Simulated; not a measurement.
Al5C3N: checking a database structure before trusting its electric field gradients

The cell is a structure deposited in the COD.

Space group P6_3mc (No. 186); a = 3.2810, c = 21.6700 Å, γ = 120.00°.

| site | Wyckoff | site symmetry | x | y | z |
| --- | --- | --- | --- | --- | --- |
| Al1 | 2a | 3m. | 0.0000 | 0.0000 | 0.1550 |
| Al3 | 2b | 3m. | 0.3333 | 0.6667 | 0.2610 |
| Al5 | 2b | 3m. | 0.3333 | 0.6667 | 0.0450 |
| Al7 | 2a | 3m. | 0.0000 | 0.0000 | 0.3450 |
| Al9 | 2b | 3m. | 0.3333 | 0.6667 | 0.4550 |
| C11 | 2a | 3m. | 0.0000 | 0.0000 | 0.0000 |
| C13 | 2a | 3m. | 0.0000 | 0.0000 | 0.2480 |
| C15 | 2b | 3m. | 0.3333 | 0.6667 | 0.3670 |
| N | 2b | 3m. | 0.3333 | 0.6667 | 0.1370 |

One atom of each set is listed.

All values are calculated (DFT, PBE, plane waves and PAW, scalar-relativistic, 420 eV cutoff, Γ-centred 10×10×2 k-points, Fermi–Dirac smearing 0.02 eV), not measured.

(1) Do the atoms and the cell lie near the calculated equilibrium?

## Answers

(1) No. The largest force is 3.2 eV/Å, on atom 17 (N: 4 Al at 1.93–1.99 Å; also 1 Al at 2.69 Å), and the pressure is 4.0 GPa. Such values can come from imprecise or misplaced coordinates, missing atoms or a wrong setting of the space group; the run alone doesn't tell which, and gradients calculated on this entry can't be taken for those of the compound at ambient conditions.

A run of the calculation behind this (18 atoms in its input) took 25 s (wall time) on one thread of Intel Xeon 6975P-C (Granite Rapids). The command was `dft run input.yaml --threads 1 --pin off --max-ram 2560MiB --backend cpu --events-out ev --progress --plain --runs-dir out`. The host was shared, and the program was a development build.
